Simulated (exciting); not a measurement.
# MgRh (Pm-3m) in exciting: single point with LDA

Aim: the single point of MgRh with LDA.

Everything below comes from runs of exciting sodium. Logs are shortened: lines on timing, memory, paths and dates and some standing lists are left out, and cuts for length are marked.

## 1. The crystal as given

The structure is cubic, space group Pm-3m (No. 221). Conventional cell: a = 3.099 Å, b = 3.099 Å, c = 3.099 Å, α = 90.00°, β = 90.00°, γ = 90.00°. Rh (site symmetry m-3m) is surrounded by 8 Mg at 2.68 Å. Mg (site symmetry m-3m) has 8 Rh at 2.68 Å as nearest neighbours.

## 2. Single point, LDA, spin-orbit coupling, no magnetisation

input.xml

```xml
<input>
  <title>MgRh</title>
  <structure speciespath="./" tshift="false" cartesian="true">
    <crystal scale="5.8566392054">
      <basevect>1.000000000007 0.000000000000 0.000000000000</basevect>
      <basevect>0.000000000000 1.000000000007 0.000000000000</basevect>
      <basevect>0.000000000000 0.000000000000 1.000000000007</basevect>
    </crystal>
    <species speciesfile="Rh.xml" rmt="2.3">
      <atom coord="2.928319602720 2.928319602720 2.928319602720"/>
    </species>
    <species speciesfile="Mg.xml" rmt="2">
      <atom coord="0.000000000000 0.000000000000 0.000000000000"/>
    </species>
  </structure>
  <groundstate do="fromscratch" ngridk="9 9 9" rgkmax="7.8" gmaxvr="14" lmaxapw="10" lmaxmat="10" lmaxvr="8" xctype="LDA_PW" stype="Fermi Dirac" swidth="0.00183747" nempty="24" ValenceRelativity="iora*" epsengy="1e-05" epspot="1e-05" maxscl="60" outputlevel="normal" useDensityMatrix="false" mixer="msec">
    <spin spinorb="true" svlo="true"/>
  </groundstate>
</input>
```

Potentials or basis: all-electron LAPW+lo, shipped species files, valence relativity iora*.

Command:

```
> OMP_NUM_THREADS=1 exciting_smp
```

INFO.OUT:

```text
================================================================================
EXCITING SODIUM started
[... 10 lines left out ...]

 Lattice vectors (cartesian) :
      5.8566392054      0.0000000000      0.0000000000
      0.0000000000      5.8566392054      0.0000000000
      0.0000000000      0.0000000000      5.8566392054

 Reciprocal lattice vectors (cartesian) :
      1.0728312069      0.0000000000      0.0000000000
      0.0000000000      1.0728312069      0.0000000000
      0.0000000000      0.0000000000      1.0728312069

 Unit cell volume                           :     200.8840295046
 Brillouin zone volume                      :       1.2347930996

 Species :    1 (Rh)
     parameters loaded from                 :    Rh.xml
     name                                   :    rhodium
     nuclear charge                         :     -45.00000000
     electronic charge                      :      45.00000000
     atomic mass                            :  187585.25100000
     muffin-tin radius                      :       2.30000000
     # of radial points in muffin-tin       :     400

     atomic positions (cartesian) :
       1 :   2.92831960  2.92831960  2.92831960

 Species :    2 (Mg)
     parameters loaded from                 :    Mg.xml
     name                                   :    magnesium
     nuclear charge                         :     -12.00000000
     electronic charge                      :      12.00000000
     atomic mass                            :   44305.30463000
     muffin-tin radius                      :       2.00000000
     # of radial points in muffin-tin       :     300

     atomic positions (cartesian) :
       1 :   0.00000000  0.00000000  0.00000000

 Total number of atoms per unit cell        :       2

 Spin treatment                             :    spin-polarised
 Spin-orbit coupling is included
 Global magnetic field (cartesian) :        0.00000000   0.00000000   0.00000000
 non-collinear magnetisation

 Number of Bravais lattice symmetries       :      48
 Number of crystal symmetries               :      48

 k-point grid                               :       9    9    9
 Total number of k-points                   :      35
 k-point set is reduced with crystal symmetries

 R^MT_min * |G+k|_max (rgkmax)              :       7.80000000
 Species with R^MT_min                      :       2 (Mg)
 Maximum |G+k| for APW functions            :       3.90000000
 Maximum |G| for potential and density      :      14.00000000

 G-vector grid sizes                        :      27    27    27
 Total number of G-vectors                  :    9315

 Maximum angular momentum used for
     APW functions                          :      10
     computing H and O matrix elements      :      10
     potential and density                  :       8
     inner part of muffin-tin               :       2

 Total nuclear charge                       :     -57.00000000
 Total electronic charge                    :      57.00000000
 Total core charge                          :      30.00000000
 Total valence charge                       :      27.00000000

 Number of empty states                     :      24
 Total number of valence states             :     118

 Maximum Hamiltonian size                   :     232
 Maximum number of plane-waves              :     211
 Total number of local-orbitals             :      21

 Exchange-correlation type                  :       3
     Perdew-Wang, Phys. Rev. B 45, 13244 (1992)

 Smearing scheme                            :    Fermi-Dirac
[... 19 lines left out ...]
+ SCF iteration number :    1                                                  +
++++++++++++++++++++++++++++++++++++++++++++++++++++++++++++++++++++++++++++++++
 Total energy                               :     -4968.72708591
 _______________________________________________________________
 Fermi energy                               :         0.28960307
 Kinetic energy                             :      5187.71437190
 Coulomb energy                             :    -10006.76260630
 Exchange energy                            :      -144.53182697
 Correlation energy                         :        -5.14702454
 No external B-field energy in total energy

 DOS at Fermi energy (states/Ha/cell)       :        40.55790230

 Electron charges :
     core                                   :        30.00000000
     core leakage                           :         0.00000020
     valence                                :        27.00000000
     interstitial                           :         3.62616054
     charge in muffin-tin spheres :
                  atom     1    Rh          :        42.91943806
                  atom     2    Mg          :        10.45440140
     total charge in muffin-tins            :        53.37383946
     total charge                           :        57.00000000

 Moments :
     interstitial                 :     0.00000000    -0.00000000    -0.00000000
     moment in muffin-tin spheres :
         atom     1    Rh         :     0.00000000     0.00000000    -0.00000000
         atom     2    Mg         :     0.00000000     0.00000000    -0.00000000
     total moment in muffin-tins  :     0.00000000     0.00000000    -0.00000000
     total moment                 :     0.00000000    -0.00000000    -0.00000000

++++++++++++++++++++++++++++++++++++++++++++++++++++++++++++++++++++++++++++++++
+ SCF iteration number :    2                                                  +
++++++++++++++++++++++++++++++++++++++++++++++++++++++++++++++++++++++++++++++++
 Total energy                               :     -4981.08068189
 _______________________________________________________________
 Fermi energy                               :         0.26847073
 Kinetic energy                             :      5180.43812064
 Coulomb energy                             :    -10011.47461066
 Exchange energy                            :      -144.88590637
 Correlation energy                         :        -5.15828550
 No external B-field energy in total energy

 DOS at Fermi energy (states/Ha/cell)       :        32.77592612

 Electron charges :
     core                                   :        30.00000000
     core leakage                           :         0.00000019
     valence                                :        27.00000000
     interstitial                           :         3.31797615
     charge in muffin-tin spheres :
                  atom     1    Rh          :        43.28698023
                  atom     2    Mg          :        10.39504362
     total charge in muffin-tins            :        53.68202385
     total charge                           :        57.00000000

 Moments :
     interstitial                 :    -0.00000000    -0.00000000     0.00000000
     moment in muffin-tin spheres :
         atom     1    Rh         :     0.00000000     0.00000000    -0.00000000
         atom     2    Mg         :     0.00000000     0.00000000     0.00000000
     total moment in muffin-tins  :     0.00000000     0.00000000    -0.00000000
     total moment                 :    -0.00000000    -0.00000000    -0.00000000

 RMS change in effective potential (target) :  0.123578E-01  ( 0.100000E-04)
 Absolute change in total energy   (target) :   12.3536      ( 0.100000E-04)
 Charge distance                   (target) :  0.138351E-01  ( 0.100000E-04)
[... 359 lines left out ...]
 Moments :
     interstitial                 :    -0.00000000     0.00000000    -0.00000000
     moment in muffin-tin spheres :
         atom     1    Rh         :     0.00000000     0.00000000    -0.00000000
         atom     2    Mg         :     0.00000000     0.00000000    -0.00000000
     total moment in muffin-tins  :     0.00000000     0.00000000    -0.00000000
     total moment                 :    -0.00000000     0.00000000    -0.00000000

 RMS change in effective potential (target) :  0.181746E-07  ( 0.100000E-04)
 Absolute change in total energy   (target) :  0.247360E-05  ( 0.100000E-04)
 Charge distance                   (target) :  0.494788E-08  ( 0.100000E-04)

++++++++++++++++++++++++++++++++++++++++++++++++++++++++++++++++++++++++++++++++
+ SCF iteration number :   13                                                  +
++++++++++++++++++++++++++++++++++++++++++++++++++++++++++++++++++++++++++++++++
 Total energy                               :     -4980.26341439
 _______________________________________________________________
 Fermi energy                               :         0.26818838
 Kinetic energy                             :      5180.89995556
 Coulomb energy                             :    -10011.14669355
 Exchange energy                            :      -144.85940309
 Correlation energy                         :        -5.15727331
 No external B-field energy in total energy

 DOS at Fermi energy (states/Ha/cell)       :        36.28435161

 Electron charges :
     core                                   :        30.00000000
     core leakage                           :         0.00000019
     valence                                :        27.00000000
     interstitial                           :         3.35756074
     charge in muffin-tin spheres :
                  atom     1    Rh          :        43.22565844
                  atom     2    Mg          :        10.41678082
     total charge in muffin-tins            :        53.64243926
     total charge                           :        57.00000000

 Moments :
     interstitial                 :    -0.00000000    -0.00000000     0.00000000
     moment in muffin-tin spheres :
         atom     1    Rh         :     0.00000000     0.00000000    -0.00000000
         atom     2    Mg         :     0.00000000     0.00000000    -0.00000000
     total moment in muffin-tins  :     0.00000000     0.00000000    -0.00000000
     total moment                 :    -0.00000000    -0.00000000    -0.00000000

 RMS change in effective potential (target) :  0.918772E-08  ( 0.100000E-04)
 Absolute change in total energy   (target) :  0.680825E-05  ( 0.100000E-04)
 Charge distance                   (target) :  0.878180E-08  ( 0.100000E-04)

++++++++++++++++++++++++++++++++++++++++++++++++++++++++++++++++++++++++++++++++
| Convergency criteria checked for the last 2 iterations                       +
| Convergence targets achieved. Performing final SCF iteration                 +
++++++++++++++++++++++++++++++++++++++++++++++++++++++++++++++++++++++++++++++++
 Total energy                               :     -4980.26341529
 _______________________________________________________________
 Fermi energy                               :         0.26818838
 Kinetic energy                             :      5180.89995498
 Coulomb energy                             :    -10011.14669385
 Exchange energy                            :      -144.85940311
 Correlation energy                         :        -5.15727331
 No external B-field energy in total energy

 DOS at Fermi energy (states/Ha/cell)       :        36.28437506

 Electron charges :
     core                                   :        30.00000000
     core leakage                           :         0.00000019
     valence                                :        27.00000000
     interstitial                           :         3.35756072
     charge in muffin-tin spheres :
                  atom     1    Rh          :        43.22565846
                  atom     2    Mg          :        10.41678082
     total charge in muffin-tins            :        53.64243928
     total charge                           :        57.00000000

 Moments :
     interstitial                 :     0.00000000    -0.00000000    -0.00000000
     moment in muffin-tin spheres :
         atom     1    Rh         :     0.00000000     0.00000000    -0.00000000
         atom     2    Mg         :     0.00000000     0.00000000     0.00000000
     total moment in muffin-tins  :     0.00000000     0.00000000    -0.00000000
     total moment                 :     0.00000000    -0.00000000    -0.00000000

++++++++++++++++++++++++++++++++++++++++++++++++++++++++++++++++++++++++++++++++
[... 12 lines left out ...]
| EXCITING SODIUM stopped                                                      =
================================================================================
```

Wall time 3.9 min (1 thread of Arm Neoverse V1, shared host); peak memory 0.15 GiB.

Results:

```
Band gap on the k mesh                            : none (metal or under the smearing width)
All electrons inside the program's atomic spheres : Rh 43.23; Mg 10.42 (radii Rh 2.3, Mg 2.0 bohr)
```

Levels at points of the mesh, in eV from the Fermi level:
| k point | band 26 | band 27 | band 28 | band 29 | band 30 | band 31 |
| --- | --- | --- | --- | --- | --- | --- |
| (0.00, 0.00, 0.00) | -0.26 | -0.01 | -0.01 | 8.04 | 8.04 | 8.37 |

Caveat: total energies with spin-orbit coupling aren't reliable in this program, so none is listed and the log's shouldn't be used.
